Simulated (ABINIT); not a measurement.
# ZrSe2 (P-3m1) in ABINIT: notebook, part 2 of 2

ABINIT 10.8.3 (patched build). Earlier steps stand in the parts before.

**3. Equation of state, LDA**

File run.abi:

```
ndtset 7
getwfk -1
scalecart1 3*0.9795861087
scalecart2 3*0.9864848297
scalecart3 3*0.9932883884
scalecart4 3*1.0000000000
scalecart5 3*1.0066227096
scalecart6 3*1.0131594038
scalecart7 3*1.0196128224

pp_dirpath "./"
pseudos "Zr.LDA_PW-JTH.xml, Se.LDA_PW-JTH.xml"

acell 7.1771798213 7.1771798214 11.7011841637
rprim
     1.0000000000     0.0000000000     0.0000000000
    -0.5000000000     0.8660254038     0.0000000000
     0.0000000000     0.0000000000     1.0000000000
ntypat 2
znucl 40 34
natom 3
typat 1 2 2
xred
     0.0000000000     0.0000000000     0.0000000000
     0.6666666667     0.3333333333     0.7500000000
     0.3333333333     0.6666666667     0.2500000000

ecut 12.0
pawecutdg 24.0

kptopt 1
ngkpt 8 8 5
nshiftk 1
shiftk 0.0 0.0 0.0

ixc 7

nband 16
occopt 3
tsmear 0.05 eV

nstep 100
tolvrs 1.0e-9

iomode 3
prtwf 1
prtden 0
prteig 0
prtebands 0
enunit 1
```

Potentials or basis: JTH PAW LDA v2.0.

Run with:

```
$ abinit run.abi > log 2>&1
```

run.abo:

```text
.Version 10.8.3 of ABINIT
 DATASET    1 : space group P-3 m 1 (#164); Bravais hP (primitive hexag.)
================================================================================
 Values of the parameters that define the memory need for DATASET  1.
     intxc =       0    ionmov =       0      iscf =      17    lmnmax =      18
     lnmax =       6     mgfft =      36  mpssoang =       3    mqgrid =    3001
     natom =       3  nloc_mem =       2    nspden =       1   nspinor =       1
    nsppol =       1      nsym =      12    n1xccc =       1    ntypat =       2
    occopt =       3   xclevel =       1
       mpw =        1002          nfft =       20736          nkpt =          40
 PAW method is used; the additional fine FFT grid is defined by:
   mgfftf=        54    nfftf =     55296
================================================================================
================================================================================
[... 71 lines left out ...]
 DATASET    7 : space group P-3 m 1 (#164); Bravais hP (primitive hexag.)
================================================================================
 Values of the parameters that define the memory need for DATASET  7.
     intxc =       0    ionmov =       0      iscf =      17    lmnmax =      18
     lnmax =       6     mgfft =      40  mpssoang =       3    mqgrid =    3001
     natom =       3  nloc_mem =       2    nspden =       1   nspinor =       1
    nsppol =       1      nsym =      12    n1xccc =       1    ntypat =       2
    occopt =       3   xclevel =       1
       mpw =        1110          nfft =       23040          nkpt =          40
 PAW method is used; the additional fine FFT grid is defined by:
   mgfftf=        54    nfftf =     69984
================================================================================
================================================================================

--------------------------------------------------------------------------------
------------- Echo of variables that govern the present computation ------------
--------------------------------------------------------------------------------
 -outvars: echo values of preprocessed input variables --------
            acell      7.1771798213E+00  7.1771798214E+00  1.1701184164E+01 Bohr
              amu      9.12240000E+01  7.89600000E+01
             ecut      1.20000000E+01 Hartree
           enunit           1
           getwfk          -1
              ixc           7
           jdtset        1    2    3    4    5    6    7
         kptrlatt        8    0    0      0    8    0      0    0    5
          kptrlen1     5.62453252E+01
          kptrlen2     5.66414321E+01
          kptrlen3     5.70320750E+01
          kptrlen4     5.74174386E+01
          kptrlen5     5.77976976E+01
          kptrlen6     5.81730178E+01
          kptrlen7     5.85435566E+01
            natom           3
            nband          16
           ndtset           7
            ngfft1         24      24      36
            ngfft2         24      24      40
            ngfft3         24      24      40
            ngfft4         24      24      40
            ngfft5         24      24      40
            ngfft6         24      24      40
            ngfft7         24      24      40
          ngfftdg1         32      32      54
          ngfftdg2         32      32      54
          ngfftdg3         32      32      54
          ngfftdg4         32      32      54
          ngfftdg5         32      32      54
          ngfftdg6         36      36      54
          ngfftdg7         36      36      54
[... 64 lines left out ...]
                      -3.3110387191E-11  4.1159354835E+00  2.9056625901E+00
            xcart4     0.0000000000E+00  0.0000000000E+00  0.0000000000E+00
                       3.5885899106E+00  2.0718733510E+00  8.7758881228E+00
                      -3.3333264188E-11  4.1437467020E+00  2.9252960409E+00
            xcart5     0.0000000000E+00  0.0000000000E+00  0.0000000000E+00
                       3.6123560995E+00  2.0855947665E+00  8.8340082813E+00
                      -3.3553738023E-11  4.1711895330E+00  2.9446694271E+00
            xcart6     0.0000000000E+00  0.0000000000E+00  0.0000000000E+00
                       3.6358136143E+00  2.0991379690E+00  8.8913735783E+00
                      -3.3771934723E-11  4.1982759381E+00  2.9637911928E+00
            xcart7     0.0000000000E+00  0.0000000000E+00  0.0000000000E+00
                       3.6589722872E+00  2.1125086351E+00  8.9480080579E+00
                      -3.3987246541E-11  4.2250172701E+00  2.9826693526E+00
             xred      0.0000000000E+00  0.0000000000E+00  0.0000000000E+00
                       6.6666666667E-01  3.3333333333E-01  7.5000000000E-01
                       3.3333333333E-01  6.6666666667E-01  2.5000000000E-01
            znucl       40.00000   34.00000

================================================================================

 chkinp: Checking input parameters for consistency, jdtset=   1.

 chkinp: Checking input parameters for consistency, jdtset=   2.
[... 40 lines left out ...]
 getcut: wavevector=  0.0000  0.0000  0.0000  ngfft=  32  32  54
         ecut(hartree)=     24.000   => boxcut(ratio)=   2.06387

--- Pseudopotential description ------------------------------------------------
- pspini: atom type   1  psp file is ./Zr.LDA_PW-JTH.xml
 Pseudopotential format is: paw10
 basis_size (lnmax)=  6 (lmn_size= 18), orbitals=   0   0   1   1   2   2
 Spheres core radius: rc_sph= 2.22030268
 Shapefunction is BESSEL type: shapef(r,l)=aa(1,l)*jl(q(1,l)*r)+aa(2,l)*jl(q(2,l)*r)
 Radius for shape functions =  2.22030268
 Compensation charge density is not taken into account in XC energy/potential

- pspini: atom type   2  psp file is ./Se.LDA_PW-JTH.xml
 Pseudopotential format is: paw10
 basis_size (lnmax)=  4 (lmn_size=  8), orbitals=   0   0   1   1
 Spheres core radius: rc_sph= 2.21132333
 Shapefunction is BESSEL type: shapef(r,l)=aa(1,l)*jl(q(1,l)*r)+aa(2,l)*jl(q(2,l)*r)
 Radius for shape functions =  2.00656599
 Compensation charge density is not taken into account in XC energy/potential

   1.84630739E+03                                ecore*ucvol(ha*bohr**3)
--------------------------------------------------------------------------------

================================================================================

--- !BeginCycle
iteration_state: {dtset: 1, }
solver: {iscf: 17, nstep: 100, nline: 4, wfoptalg: 10, }
tolerances: {tolvrs: 1.00E-09, }
...
[... 1275 lines left out ...]
-Cartesian components of stress tensor (GPa)         [Pressure= -7.7110E+00 GPa]
- sigma(1 1)=  8.42945637E+00  sigma(3 2)=  0.00000000E+00
- sigma(2 2)=  8.42945636E+00  sigma(3 1)=  0.00000000E+00
- sigma(3 3)=  6.27400872E+00  sigma(2 1)=  1.49507320E-09

== END DATASET(S) ==============================================================
================================================================================

 -outvars: echo values of variables after computation  --------
            acell      7.1771798213E+00  7.1771798214E+00  1.1701184164E+01 Bohr
           etotal1    -6.7171982405E+01
           etotal2    -6.7172362092E+01
           etotal3    -6.7172087401E+01
           etotal4    -6.7171234164E+01
           etotal5    -6.7169841630E+01
           etotal6    -6.7167997337E+01
           etotal7    -6.7165726171E+01
            fcart1    -0.0000000000E+00  4.7171618998E-28 -0.0000000000E+00
                      -6.1277730587E-28 -2.7123680924E-27 -1.2230743289E-02
                       6.1277730587E-28  2.2406519024E-27  1.2230743289E-02
            fcart2    -2.0283066990E-28  1.1710434186E-28 -0.0000000000E+00
                       4.0566133979E-28  1.1710434186E-28 -7.2884633540E-03
                      -2.0283066990E-28 -2.3420868372E-28  7.2884633540E-03
            fcart3    -0.0000000000E+00  4.6520892859E-28 -0.0000000000E+00
                      -0.0000000000E+00 -1.6282312501E-27 -2.7017709066E-03
                      -0.0000000000E+00  1.1630223215E-27  2.7017709066E-03
            fcart4     2.0008937885E-28 -1.1552165674E-28 -0.0000000000E+00
[... 52 lines left out ...]
           xangst3     0.0000000000E+00  0.0000000000E+00  0.0000000000E+00
                       1.8862546483E+00  1.0890296290E+00  4.6128312726E+00
                      -1.7521262334E-11  2.1780592580E+00  1.5376104242E+00
           xangst4     0.0000000000E+00  0.0000000000E+00  0.0000000000E+00
                       1.8989999987E+00  1.0963881605E+00  4.6439999969E+00
                      -1.7639203761E-11  2.1927763210E+00  1.5479999990E+00
           xangst5     0.0000000000E+00  0.0000000000E+00  0.0000000000E+00
                       1.9115765242E+00  1.1036492209E+00  4.6747558602E+00
                      -1.7755873491E-11  2.2072984417E+00  1.5582519534E+00
           xangst6     0.0000000000E+00  0.0000000000E+00  0.0000000000E+00
                       1.9239897065E+00  1.1108159750E+00  4.7051122681E+00
                      -1.7871338212E-11  2.2216319500E+00  1.5683707560E+00
           xangst7     0.0000000000E+00  0.0000000000E+00  0.0000000000E+00
                       1.9362447484E+00  1.1178914268E+00  4.7350819440E+00
                      -1.7985276319E-11  2.2357828535E+00  1.5783606480E+00
             xred      0.0000000000E+00  0.0000000000E+00  0.0000000000E+00
                       6.6666666667E-01  3.3333333333E-01  7.5000000000E-01
                       3.3333333333E-01  6.6666666667E-01  2.5000000000E-01
 Calculation completed.
```

Results:

```yaml
Equilibrium_volume: 24.79 Å³/atom
Bulk_modulus_at_fixed_shape_and_positions: 88 GPa
Pressure_derivative_of_the_bulk_modulus: 4.4
```

Energy against volume, from the lowest point:
| volume (Å³/atom) | energy (meV/atom) |
| --- | --- |
| 24.237 | 3.44 |
| 24.753 | 0.00 |
| 25.268 | 2.49 |
| 25.784 | 10.23 |
| 26.300 | 22.86 |
| 26.815 | 39.59 |
| 27.331 | 60.19 |

Caveat: the cutoff is too short for stress, so the log's stress isn't used; pressures at fixed basis lie under the slope of the energies; the cell was scaled at fixed shape and fractional positions, which overstates the stiffness of a crystal with free parameters, most of all of layers and chains.

**4. Band structure, AM05**

File run.abi:

```
# Datasets: ground state, then fixed potential
ndtset 2

# Pseudopotentials
pp_dirpath "./"
pseudos "Zr.GGA_PBE-JTH.xml, Se.GGA_PBE-JTH.xml"

# Structure
acell 3*1.0 Angstrom
rprim
     3.7980000000     0.0000000000     0.0000000000
    -1.8990000000     3.2891644836     0.0000000000
     0.0000000000     0.0000000000     6.1920000000
ntypat 2
znucl 40 34
natom 3
typat 1 2 2
xred
     0.0000000000     0.0000000000     0.0000000000
     0.6666666667     0.3333333333     0.7500000000
     0.3333333333     0.6666666667     0.2500000000

# Plane-wave basis
ecut 17.0
pawecutdg 34.0

# Exchange and correlation
ixc -120135

# Bands and occupations
occopt 3
tsmear 0.05 eV

# SCF cycle
nstep 100

# Output
iomode 3
prtwf 0
prteig 0
prtebands 0
prtden1 1

# Dataset 1
kptopt1 1
ngkpt1 8 8 5
nshiftk1 1
shiftk1 0.0 0.0 0.0
nband1 16
tolvrs1 1.0e-9

# Dataset 2: bands along G-M-K-G-A-L-H-A
iscf2 -2
getden2 1
nband2 20
nbdbuf2 2
tolwfr2 1.0e-12
kptopt2 -7
ndivsm2 5
prteig2 1
prtvol2 -3
kptbounds2
     0.0000000000     0.0000000000     0.0000000000
     0.5000000000     0.0000000000     0.0000000000
     0.3333333333     0.3333333333     0.0000000000
     0.0000000000     0.0000000000     0.0000000000
     0.0000000000     0.0000000000     0.5000000000
     0.5000000000     0.0000000000     0.5000000000
     0.3333333333     0.3333333333     0.5000000000
     0.0000000000     0.0000000000     0.5000000000
```

Potentials or basis: JTH PAW PBE v2.0.

Run with:

```
$ abinit run.abi > log 2>&1
```

The run converged. Its results:

```yaml
Free_energy: -1816.4000 eV
Pressure: -0.9 GPa
Largest_force: 0.004 eV/Å
Band_gap_on_the_k_mesh: 0.38 eV, indirect (least direct gap 1.04 eV)
Band_gap_along_the_path: 0.33 eV, indirect (least direct gap 1.04 eV)
Valence_electrons_inside_the_program's_atomic_spheres: Zr 8.93; Se 4.00
```

Forces in eV/Å, atoms in the order of the input:
```
Zr   0.000  0.000  0.000
Se   0.000  0.000 -0.004
Se   0.000  0.000  0.004
```

Stress tensor (GPa, compression positive):
```
-1.68  0.00  0.00
 0.00 -1.68  0.00
 0.00  0.00  0.77
```

Levels at the corners of the path, in eV from the valence-band top:
| point | band 8 | band 9 | band 10 | band 11 | band 12 | band 13 | band 14 | band 15 | band 16 | band 17 |
| --- | --- | --- | --- | --- | --- | --- | --- | --- | --- | --- |
| Γ | -2.73 | -2.73 | -0.06 | -0.06 | -0.01 | 1.03 | 1.03 | 1.55 | 4.33 | 4.33 |
| M | -2.96 | -2.69 | -2.51 | -2.15 | -1.37 | 0.53 | 2.52 | 2.85 | 4.86 | 5.08 |
| K | -3.57 | -3.57 | -2.33 | -2.33 | -1.76 | 1.67 | 2.59 | 2.59 | 4.09 | 4.09 |
| Γ | -2.73 | -2.73 | -0.06 | -0.06 | -0.01 | 1.03 | 1.03 | 1.55 | 4.33 | 4.33 |
| A | -2.69 | -2.69 | -2.05 | -0.22 | -0.22 | 1.00 | 1.00 | 1.93 | 4.73 | 4.73 |
| L | -3.61 | -2.68 | -2.53 | -1.06 | -0.99 | 0.33 | 2.51 | 2.83 | 4.50 | 4.95 |
| H | -3.74 | -3.38 | -2.37 | -2.01 | -2.01 | 1.74 | 2.19 | 2.19 | 4.89 | 4.89 |
| A | -2.69 | -2.69 | -2.05 | -0.22 | -0.22 | 1.00 | 1.00 | 1.93 | 4.73 | 4.73 |

Caveat: the PAW data sets were made with another functional, which shifts forces and pressure a little; this functional lacks dispersion, which binds the layers, so the pressure and a relaxed spacing across them are unreliable.

**5. Overview**

```tsv
task	level	potentials or basis	cutoff (eV)	fine-grid cutoff	gap on the mesh (eV)	pressure (GPa)
band structure	RPBE	JTH PAW PBE v2.0	463	925.187 eV	0.46	3.9
equation of state	LDA	JTH PAW LDA v2.0	327	653.073 eV	-	-
band structure	AM05	JTH PAW PBE v2.0	463	925.187 eV	0.38	-0.9
```

Alike in all rows: no spin polarisation; cell as given; k mesh 8 × 8 × 5; smearing fermi-dirac 0.05 eV.

Caveats: the PAW data sets were made with another functional, which shifts forces and pressure a little (some runs); this functional lacks dispersion, which binds the layers, so the pressure and a relaxed spacing across them are unreliable (some runs); pressures at fixed basis lie under the slope of the energies (some runs); the cell was scaled at fixed shape and fractional positions, which overstates the stiffness of a crystal with free parameters, most of all of layers and chains (some runs).

Absolute energies hang on the potentials; compare differences alone.

**6. Against experiment**

Step 2. Measured gap of ZrSe2: 1.2 eV (indirect; quoted in “Stress-Tuned Optical Transitions in Layered 1T-MX2 (M= Hf, Zr, Sn; X= S, Se) Crystals”, 2022, arxiv:2210.12074). This calculation gives 0.42 eV (-0.78 eV). Spin-orbit coupling on Se, Zr is left out. The value is that of RPBE, without temperature or zero-point motion. Semilocal functionals fall short of measured gaps as a rule.

Step 4. A measured gap of ZrSe2 is 1.2 eV (indirect; quoted in “Stress-Tuned Optical Transitions in Layered 1T-MX2 (M= Hf, Zr, Sn; X= S, Se) Crystals”, 2022, arxiv:2210.12074); the calculated 0.33 eV misses it by -0.87 eV. Spin-orbit coupling on Se, Zr is left out. The value is that of AM05, without temperature or zero-point motion. Semilocal functionals fall short of measured gaps as a rule.
